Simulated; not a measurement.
ZrS: frozen-core PAW against all-electron methods

```
Zr S
1.0
     3.58774    0.00000    0.00000
     0.00000    3.58774    0.00000
     0.00000    0.00000    5.59907
Zr S
2 2
Direct
  0.00000 0.50000 0.81686
  0.50000 0.00000 0.18314
  0.00000 0.50000 0.30192
  0.50000 0.00000 0.69808
```

Atoms are numbered in the order listed.

The cell is the one relaxed in the Materials Project (mp-7859), not relaxed further here; entries there can be hypothetical.

Methods: DFT, PBE, PAW with the program's default frozen-core files, scalar-relativistic; DFT, PBE, all-electron LAPW, scalar-relativistic.

For PAW: a Γ-centred 10×10×7 k mesh, Fermi–Dirac smearing of 0.05 eV, cutoff 420 eV, no spin polarisation. LAPW targets a basis error of 1 meV/atom. The runs share mesh, smearing and spin set-up. Plane-wave (PAW) pressures include the program's estimate of the Pulay term.

Stress and pressure are positive in compression.

Levels count from the Fermi level.

PAW results:

```csv
quantity,PAW
pressure (GPa),0.06
stress xx (GPa),0.52
stress zz (GPa),-0.86
"force on Zr1, z (eV/Å)",-0.095
"force on S3, z (eV/Å)",-0.089
highest filled level at A (eV),-1.806
lowest empty level at A (eV),2.480
highest filled level at X (eV),-4.917
lowest empty level at X (eV),0.062
highest filled level at Z (eV),-1.537
lowest empty level at Z (eV),0.194
```

(1) What does LAPW (all electrons) give for the same quantities?

Answers

(1) 
```
                      quantity    LAPW
                pressure (GPa)    0.10
               stress xx (GPa)    0.56
               stress zz (GPa)   -0.83
        force on Zr1, z (eV/Å)  -0.094
         force on S3, z (eV/Å)  -0.087
highest filled level at A (eV)  -1.806
  lowest empty level at A (eV)   2.481
highest filled level at X (eV)  -4.918
  lowest empty level at X (eV)   0.061
highest filled level at Z (eV)  -1.537
  lowest empty level at Z (eV)   0.194
```

Timing: of two timed runs behind this (inputs of 4 atoms), the shorter took 36 s of wall time and the longer 87 s, on one thread (processor not recorded). The program was a development build.
